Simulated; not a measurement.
**Te₂W under strain**

All numbers below come from DFT PBE+D3(BJ), scalar-relativistic, plane waves, PAW. (420 eV cutoff, 9×9×2 k-mesh, Gaussian smearing of 0.02 eV, no spin polarisation)

Reference structure (relaxed):

```
Te W
1.0
     3.49998    0.00000    0.00000
    -1.74999    3.03107    0.00000
     0.00000    0.00000   13.74494
Te W
4 2
Direct
  0.33333 0.66667 0.38282
  0.66667 0.33333 0.61718
  0.66667 0.33333 0.88282
  0.33333 0.66667 0.11718
  0.33333 0.66667 0.75000
  0.66667 0.33333 0.25000
```

Deformation: biaxial strain in the a-b plane, with the length and tilt of c and the atoms relaxed, all within the symmetry that the strain leaves. Energies are extrapolated to zero smearing. Gaps are Kohn–Sham gaps over the whole zone.

Spin-orbit coupling is left out, which matters for the bands and energies of heavy elements.

```
strain (%)  ΔE (meV/atom) a (Å) b (Å) c (Å) gap (eV)
      -3.0           23.5  3.395  3.395  13.928      0.54
      -2.0           10.2  3.430  3.430  13.866      0.59
      -1.0            2.5  3.465  3.465  13.802      0.64
      +0.0            0.0  3.500  3.500  13.745      0.69
      +1.0            2.4  3.535  3.535  13.681      0.69
      +2.0            9.3  3.570  3.570  13.621      0.66
      +3.0           20.6  3.605  3.605  13.563      0.58
```

What stiffness (1/V) d²E/dε² at zero strain does a cubic fit over all points give?

A cubic fit gives (1/V) d²E/dε² = 323 GPa at zero strain (twice the biaxial modulus).

How does the free axis c answer a small strain?

Between the innermost points its strain is -0.44 times the applied one.

How fast does the gap move with strain on either side?

52 meV per percent on the compressed side and 0 meV per percent on the stretched side; it is indirect at -1.0 %, indirect at zero and indirect at +1.0 %.

This form isn't the usual stable structure of the compound.

Cost: 14 of the runs behind this (inputs of 6 atoms) took 5 to 38 s of wall time each (median 26 s), on one thread of Intel Xeon 6975P-C (Granite Rapids). For example: PBE+D3(BJ) single point, 5 s; PBE+D3(BJ) cell relaxation (6 runs), 26 to 38 s each. Launch command: `dft run input.yaml --threads 1 --pin off --max-ram 2560MiB --backend cpu --events-out ev --progress --plain --runs-dir out`. This isn't a like-for-like benchmark. The hosts were shared, so the times are rough. The program was a development build.
